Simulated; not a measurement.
HfBe13 — XPS core lines

Cell: a computed structure from the Materials Project (it need not be an observed phase), taken as it stands; a hole's nearest image is 7.0 Å away.

Space group Fm-3c (No. 226); a = 9.9611 Å.

```csv
site,Wyckoff,site symmetry,x,y,z
Hf1,8a,432,0.2500,0.7500,0.7500
Be3,96i,m..,0.1162,0.6777,0.5000
Be5,8b,m-3.,0.0000,0.5000,0.5000
```

One atom of each set is listed; the run and its k-mesh use a cell of 28 atoms with edges of 7.04, 7.04, 7.04 Å.

All values are calculated (DFT, PBE, plane waves and PAW, scalar-relativistic, 420 eV cutoff, Γ-centred 5×5×5 k-points, Fermi–Dirac smearing 0.05 eV), not measured.

Each value is a total-energy difference between the cell with one core hole and the ground state (ΔSCF), counted from the Fermi energy. 

(1) Give the Hf 4f lines of each distinct site.

Absolute PBE values can be off by an eV or more, and the 3d and 4f lines of heavy atoms by several eV. Multiplets, satellites and widths aren't calculated.

Hardware: 1 thread of Arm Neoverse V1 (aarch64; 8 cores open to the job, memory cap 2.5 GiB, no GPU), a shared host with a load of 0.3 a core. Wall time 1.8 min, CPU time 1.8 min, peak memory 0.81 GiB.

Results:

(1) 

```json
{"line": "Hf 4f", "atom": "1", "first shell": "24 Be at 2.91 Å", "E_B (eV)": "15.8", "j = l + ½ / j = l − ½ (eV)": "15.1 / 16.7"}
```

For p, d and f shells E_B is the weighted mean of the two lines, whose splitting comes from the free atom's Dirac orbitals.
